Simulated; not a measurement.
The system is MgAl2C2.

```
CELL_PARAMETERS angstrom
3.37700 0.00000 0.00000
-1.68850 2.92457 0.00000
0.00000 0.00000 5.81700
ATOMIC_POSITIONS crystal
Al 0.66667 0.33333 0.62270
Al 0.33333 0.66667 0.37730
Mg 0.00000 0.00000 0.00000
C 0.66667 0.33333 0.26540
C 0.33333 0.66667 0.73460
```

```yaml
Program: an electronic-structure code
Task: relaxation of cell and atoms
Functional: r2SCAN
Dispersion: D3(BJ)-ATM
Potentials_or_basis: built-in PAW
Cutoff: "500 eV (not typed: the program's choice for these potentials)"
k_mesh: 9 × 9 × 5
Occupations: fermi-dirac, width 0.05 eV
Spin: no spin polarisation
```

At the start: volume 11.49 Å³/atom.

Question: Where does the relaxation end?

Answer: It ends after 7 steps and the volume is 11.28 Å³/atom (-1.8 %); space group P-3m1 (No. 164, to 0.05 Å).

Step by step:
| step | energy change (eV) | largest force (eV/Å) | volume (Å³) |
| --- | --- | --- | --- |
| 1 | 0.0000 | 3.1248 | 57.45 |
| 2 | -0.3674 | 1.0297 | 56.05 |
| 3 | -0.4764 | 0.4600 | 56.08 |
| 4 | -0.5057 | 0.1471 | 56.29 |
| 5 | -0.5086 | 0.0081 | 56.42 |
| 6 | -0.5086 | 0.0005 | 56.41 |
| 7 | -0.5084 | 0.0004 | 56.41 |

Final structure:
```
CELL_PARAMETERS angstrom
3.36371 0.00000 0.00000
-1.68186 2.91306 0.00000
0.00000 0.00000 5.75660
ATOMIC_POSITIONS crystal
Al 0.66667 0.33333 0.64967
Al 0.33333 0.66667 0.35033
Mg 0.00000 0.00000 0.00000
C 0.66667 0.33333 0.26965
C 0.33333 0.66667 0.73035
```

Caveat: the plane-wave basis is chosen anew once the cell has moved, so the energies of steps on either side of that aren't comparable; the PAW data sets come from PBE, with cores solved anew for the run's functional, which leaves a small shift of forces and pressure.

The run behind this (5 atoms in its input) needed 39 s of wall time on 2 threads of Intel Xeon Platinum 8259CL (Skylake/Cascade Lake), with a peak memory of 0.57 GiB. Launch command: `dft run input.yaml --threads 2 --pin off --max-ram 5632MiB --backend cpu --events-out ev --progress --plain --runs-dir out`. The host was shared with other jobs. The program was a development build.
